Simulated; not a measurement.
Geometry optimisation: input, command and trajectory.

```yaml
crystal:
  lattice:
    - [3.9593046607, -6.0169457907, 0.3299483204]
    - [-7.541317543, 0.2178295098, 0.0256681429]
    - [0.0266133878, 0.4103869935, -6.9001827718]
  atoms:
    - { symbol: Pt, position: [0.717332234, 0.2481547252, 0.4774028299] }
    - { symbol: Ge, position: [0.7073960601, 0.1895901387, 0.8587645669] }
    - { symbol: Ge, position: [0.1264322503, 0.5547797477, 0.4271146136] }
    - { symbol: Ge, position: [0.5046564531, 0.671629311, 0.9470554845] }
    - { symbol: Ge, position: [0.0877994722, 0.1200144798, 0.2143016996] }
    - { symbol: Pt, position: [0.9688018791, 0.0592078549, 0.841544901] }
    - { symbol: Pt, position: [0.8764196406, 0.4924490659, 0.1272823897] }
    - { symbol: Pt, position: [0.103932173, 0.5007672538, 0.7898113952] }
    - { symbol: Ge, position: [0.6169715676, 0.4991560298, 0.3625760486] }
    - { symbol: Pt, position: [0.7222241328, 0.5788153165, 0.7572631993] }
    - { symbol: Pt, position: [0.2883930653, 0.9150376121, 0.281505486] }
    - { symbol: Pt, position: [0.333425406, 0.0426008877, 0.6846929338] }
    - { symbol: Pt, position: [0.5250371285, 0.8066342818, 0.5986952215] }
    - { symbol: Pt, position: [0.6839384546, 0.0026393719, 0.1617485042] }
    - { symbol: Pt, position: [0.2700340741, 0.3398077898, 0.5317304889] }
    - { symbol: Pt, position: [0.4177679337, 0.3092047749, 0.0313505517] }
    - { symbol: Pt, position: [0.909986511, 0.8754145551, 0.465176383] }
    - { symbol: Ge, position: [0.1220826908, 0.8170831965, 0.9373881244] }
  symmetry: { detect: false }
basis:
  ecutwfc: 420
kpoints:
  mp_grid: { grid: [4, 4, 3] }
hamiltonian:
  xc: pbe
scf:
  occupations: { method: gaussian, width: 0.1 }
  lower_state_search: "off"
output:
  forces: true
  stress: true
  eigenvalues: true
relax:
  adjacent_minimum: "off"
  f_tol: 0.04
  max_steps: 25
  cell: { stress_tol: 0.3 }
```

```bash
dft run input.yaml --threads 4 --pin off --max-ram 9216MiB --backend cpu --events-out ev --progress --plain --runs-dir out
```

Level of theory: DFT PBE, scalar-relativistic, plane waves, PAW.

Of 4 frames 3 are shown, positions in Å and forces in eV/Å; the SCF threshold varies from step to step. Steps run on the plane waves of an earlier cell, with a Pulay correction in the pressure. The basis is chosen afresh for the last frame, the zero of the energies, and at times for earlier ones too; energy and pressure can step there, also at an unchanged geometry. Where two frames share a geometry here, they differ by under 2 meV/atom and 0.3 GPa.

```xyz
18
Lattice="3.9593 -6.0169 0.3299 -7.5413 0.2178 0.0257 0.0266 0.4104 -6.9002" Properties=species:S:1:pos:R:3:forces:R:3 pbc="T T T" step=1 free_energy_over_end_meV_per_atom=1.15 pressure_GPa=0.13
Pt    0.9814   -4.0662   -3.0511    0.0078    0.0297   -0.1386
Ge    1.3939   -3.8626   -5.6874    0.0351   -0.0607    0.0371
Ge   -3.6718   -0.4646   -2.8912   -0.1068    0.0031    0.0169
Ge   -3.0417   -2.5015   -6.3511   -0.0067    0.0726    0.0313
Ge   -0.5517   -0.4142   -1.4467   -0.0005   -0.0516    0.1113
Pt    3.4117   -5.4710   -5.4856    0.0465    0.0458   -0.0652
Pt   -0.2403   -5.1139   -0.5765    0.0554   -0.0811   -0.0240
Pt   -3.3439   -0.1921   -5.4027   -0.1380    0.0158   -0.0223
Ge   -1.3119   -3.4548   -2.2855    0.0980    0.0465    0.0368
Pt   -1.4854   -3.9087   -4.9721    0.0795   -0.0322    0.0564
Pt   -5.7513   -1.4204   -1.8238   -0.0335   -0.0543   -0.0599
Pt    1.0171   -1.7159   -4.6134    0.0219   -0.0878   -0.0049
Pt   -3.9884   -2.7377   -3.9372   -0.0357    0.0230    0.0108
Pt    2.6923   -4.0483   -0.8904    0.0030   -0.0712    0.0600
Pt   -1.4793   -1.3325   -3.5712    0.0044    0.0033   -0.0746
Pt   -0.6769   -2.4335   -0.0705    0.0139    0.0681    0.0873
Pt   -2.9865   -5.0937   -2.8871   -0.0887    0.0724   -0.1498
Ge   -5.6536   -0.1719   -6.4069    0.0445    0.0585    0.0914
18
Lattice="3.9757 -6.0409 0.3074 -7.5380 0.2431 0.0530 0.0500 0.4019 -6.8942" Properties=species:S:1:pos:R:3:forces:R:3 pbc="T T T" step=2 free_energy_over_end_meV_per_atom=0.23 pressure_GPa=0.00
Pt    1.0035   -4.0863   -3.0767    0.0092   -0.0086    0.0592
Ge    1.4352   -3.8914   -5.6903    0.0355   -0.0097    0.0053
Ge   -3.6739   -0.4607   -2.8782   -0.0444   -0.0129    0.0379
Ge   -3.0029   -2.4930   -6.3202    0.0246    0.0268   -0.0068
Ge   -0.5382   -0.4191   -1.4463    0.0274   -0.0241   -0.0364
Pt    3.4613   -5.4845   -5.5164    0.0151   -0.0060   -0.0186
Pt   -0.2141   -5.1348   -0.5861   -0.0156    0.0377   -0.0345
Pt   -3.3408   -0.1848   -5.3840   -0.0176   -0.0100   -0.0407
Ge   -1.2757   -3.4506   -2.2799    0.0281    0.0009    0.0499
Pt   -1.4332   -3.9186   -4.9582    0.0422    0.0202    0.0093
Pt   -5.7498   -1.4228   -1.8033    0.0052   -0.0008    0.0038
Pt    1.0393   -1.7438   -4.6185   -0.0839    0.0769    0.0404
Pt   -3.9763   -2.7307   -3.9205    0.0273    0.0091   -0.0060
Pt    2.7137   -4.0817   -0.8942   -0.0651    0.0075   -0.0577
Pt   -1.4726   -1.3298   -3.5753    0.0575   -0.0013   -0.0116
Pt   -0.6604   -2.4276   -0.0530   -0.0165   -0.0748   -0.0408
Pt   -2.9711   -5.0801   -2.8972   -0.0182   -0.0728    0.0161
Ge   -5.6337   -0.1571   -6.3786   -0.0106    0.0421    0.0312
18
Lattice="3.9864 -6.0426 0.3105 -7.5429 0.2532 0.0523 0.0489 0.4046 -6.8947" Properties=species:S:1:pos:R:3:forces:R:3 pbc="T T T" step=4 free_energy_over_end_meV_per_atom=0.00 pressure_GPa=0.01
Pt    1.0099   -4.0850   -3.0714    0.0036   -0.0057    0.0165
Ge    1.4458   -3.8870   -5.6859    0.0351    0.0032    0.0130
Ge   -3.6807   -0.4568   -2.8768   -0.0081   -0.0160    0.0096
Ge   -2.9989   -2.4847   -6.3234   -0.0069    0.0152   -0.0062
Ge   -0.5344   -0.4229   -1.4493    0.0140    0.0038   -0.0196
Pt    3.4723   -5.4821   -5.5200    0.0018   -0.0073   -0.0087
Pt   -0.2071   -5.1286   -0.5846   -0.0034   -0.0122   -0.0082
Pt   -3.3473   -0.1783   -5.3872    0.0009   -0.0091   -0.0155
Ge   -1.2686   -3.4459   -2.2767   -0.0036   -0.0071    0.0069
Pt   -1.4204   -3.9028   -4.9534    0.0185    0.0039    0.0145
Pt   -5.7530   -1.4149   -1.7967    0.0017    0.0052    0.0056
Pt    1.0329   -1.7382   -4.6129   -0.0191    0.0075    0.0036
Pt   -3.9743   -2.7232   -3.9234   -0.0017    0.0023   -0.0067
Pt    2.7169   -4.0869   -0.8964   -0.0125    0.0058   -0.0091
Pt   -1.4743   -1.3245   -3.5768   -0.0039    0.0127    0.0027
Pt   -0.6547   -2.4305   -0.0540   -0.0021   -0.0118   -0.0254
Pt   -2.9669   -5.0748   -2.8987   -0.0061   -0.0133    0.0118
Ge   -5.6414   -0.1381   -6.3722   -0.0082    0.0230    0.0150
```

It took 2.9 min on 4 threads of AMD EPYC 7R43 64-Core Processor (Zen 3) (shared host), peak memory 2 GiB.

The k mesh is coarse. Spin–orbit coupling is left out, which can shift energies with elements as heavy as these.